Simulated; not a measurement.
System: NbFeO₄, a cell derived from the structure in space group 12 by a strain and random displacements, 12 atoms in the cell.

The calculation used PBE, all-electron LAPW, point nucleus in a development build.

k-mesh 3×2×2 Γ-centred; Fermi–Dirac smearing of 0.15 eV; starting moments Fe1 4, Fe2 -4 μB.

```xyz
12
Lattice="0.0339 -3.7773 -0.0020 -6.2147 1.9440 -0.0259 1.9730 -0.0212 -6.3623" Properties=species:S:1:pos:R:3:forces:R:3 pbc="T T T" pressure_GPa=10.16
Fe   -2.9016    0.4565   -6.0083   -0.8025   -0.6780    2.9358
Fe   -2.2710   -1.4631   -3.2925   -1.7227    0.0778   -3.9091
Nb   -4.9374    0.4287   -3.1399    1.3799   -0.3919   -4.8869
Nb   -0.3707   -1.5011   -6.1304    0.8192   -0.1931    1.4989
O    -2.7848    0.4249   -3.7899   -0.3063   -0.3174    0.6738
O    -2.4203   -1.5263   -5.7031   -0.0034    0.7421   -0.3031
O    -0.9208    0.3637   -5.9340    1.4748    0.2538   -0.3497
O    -4.4222   -1.5025   -3.4760   -0.5602    0.5537    1.0259
O     1.4283   -1.5573   -5.3959   -1.4908    0.0825   -1.3907
O    -0.5205   -1.5444   -3.7345    1.5233    0.0517   -0.5343
O    -5.1514    0.4302   -1.4195   -0.5633   -0.1460    1.4293
O    -2.2046   -1.4509   -1.5962    0.2521   -0.0351    3.8101
```

Forces are in eV/Å.

```yaml
Largest_force: 5.093 eV/Å on Nb3
Net_moment: -0.20 μB
```

The k-mesh is coarse, so these values belong to this mesh and can lie far from the converged ones. One magnetic order was tried; another may lie lower.
